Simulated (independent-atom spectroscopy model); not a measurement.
## Ion backscattering of Sr₃MgPtO₆

Material: Sr₃MgPtO₆, density 6.235 g/cm³ (from a DFT-relaxed cell). Simulated ion backscattering from a thin film (Rutherford cross sections with L'Ecuyer screening, mean atomic weights, no energy loss or resonances); ideal resolution, and atoms about as light as the ion give no peak.

Input settings:

```yaml
task: "rbs"
elements: ["Sr", "Mg", "Pt", "O"]
counts: [3, 1, 1, 6]
density: 6.235   # g/cm^3
ion: "He"
ion_energy: 2.3   # MeV
scattering_angle: 170   # deg
```

Conditions: 2.3 MeV ⁴He ions, scattering angle 170°.

| energy (keV) | assignment | relative intensity | kinematic factor | cross section (b/sr) |
| --- | --- | --- | --- | --- |
| 834 | O | 5.6 | 0.3625 | 0.0560 |
| 1189 | Mg | 2.3 | 0.5170 | 0.136 |
| 1918 | Sr | 71.6 | 0.8340 | 1.42 |
| 2120 | Pt | 100.0 | 0.9218 | 5.96 |
